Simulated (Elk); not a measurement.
## Momentum density of Mg (I4/mmm)

```
CELL_PARAMETERS angstrom
-1.83599 1.83599 1.67940
1.83599 -1.83599 1.67940
1.83599 1.83599 -1.67940
ATOMIC_POSITIONS crystal
Mg 0.00000 0.00000 0.00000
```

Unless marked otherwise, the numbers come from LDA, all-electron APW+lo in Elk 11.2.3 with local patches, scalar-relativistic. k mesh 12×12×12, Fermi-Dirac smearing of 0.054 eV, RKmax 7.5. Cell and positions are as listed in the database, not relaxed. This phase needn't be the one found at ambient conditions.

The momentum density of the 10 electrons in bands (cores left out) is summed up to 8 bohr⁻¹ and integrated over planes: J(p) = ∬ ρ(p) d²p⊥, in electrons a cell per bohr⁻¹, impulse approximation, no correlation correction.

Q: What are the directional profiles (Cartesian directions)?

A: 

| p (bohr⁻¹) | J[x] | J[z] |
| --- | --- | --- |
| 0.00 | 3.732 | 3.743 |
| 0.25 | 3.528 | 3.475 |
| 0.50 | 2.789 | 2.800 |
| 0.75 | 1.747 | 1.744 |
| 1.00 | 1.537 | 1.545 |
| 1.25 | 1.357 | 1.358 |
| 1.50 | 1.164 | 1.163 |
| 1.75 | 0.980 | 0.974 |
| 2.00 | 0.818 | 0.816 |
| 2.25 | 0.671 | 0.672 |
| 2.50 | 0.541 | 0.546 |
| 2.75 | 0.440 | 0.438 |
| 3.00 | 0.360 | 0.357 |
| 3.25 | 0.291 | 0.291 |
| 3.50 | 0.234 | 0.237 |
| 3.75 | 0.191 | 0.190 |
| 4.00 | 0.157 | 0.155 |

Q: How many electrons have |p| along the first direction under 4 bohr⁻¹?

A: Twice the area under J[x] is 9.30 (the cutoff trims the planes, and the coarse grid in p adds an error of a per cent or so) of 10; the rest lies at higher momentum, in the tails that orthogonality to the cores and any tightly bound shells give, or beyond the cutoff.

Keep in mind: this read-out of Elk was held against a second program or published values on a few crystals only; momentum cutoff trims the tails of tight shells; anisotropy of a metal carries mesh noise.

The Elk run behind this took 43 s of wall time on one thread of Arm Neoverse V1. Command: `OMP_NUM_THREADS=1 elk`. The host was shared with other jobs, which can slow a run.
